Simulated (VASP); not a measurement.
Input of a VASP 6.6.1 run:

INCAR

```
SYSTEM = CdO
PREC = Accurate ; ENCUT = 520
EDIFF = 1E-8 ; ISMEAR = 0
SIGMA = 0.02 ; LREAL = .False.
LASPH = .True. ; NELM = 80
ALGO = Normal ; ISIF = 2
LWAVE = .False. ; LCHARG = .False.
GGA = PE ; LEFG = .True.
```

Contents of KPOINTS:

```
regular mesh
0
Gamma
  8 8 5
  0 0 0
```

POSCAR

```
CdO
1.0
    3.6438946123      0.0000000000      0.0000000000
   -1.8219473062      3.1557053030      0.0000000000
    0.0000000000      0.0000000000      5.7284941100
Cd O
2 2
Direct
    0.3333333333      0.6666666667      0.9986615200
    0.6666666667      0.3333333333      0.4986615200
    0.3333333333      0.6666666667      0.3862384800
    0.6666666667      0.3333333333      0.8862384800
```

Potentials or basis: VASP PAW PBE potentials, release 64 (Cd, O).

Run with:

```bash
$ cat potpaw_PBE.64/Cd/POTCAR potpaw_PBE.64/O/POTCAR > POTCAR
$ mpirun -np 1 vasp_std > vasp.out
```

**Question.** Predict the pressure.

**Answer.** 3.8 GPa.

**Question.** Predict the band gap on the k mesh.

**Answer.** None (metal or under the smearing width).

Stress tensor (GPa, compression positive):
```
3.80 0.00 0.00
0.00 3.80 0.00
0.00 0.00 3.66
```

The VASP run behind this (4 atoms in its input) needed 21 s of wall time on one MPI rank of Intel Xeon 6975P-C (Granite Rapids). The host was shared, so the time is rough.
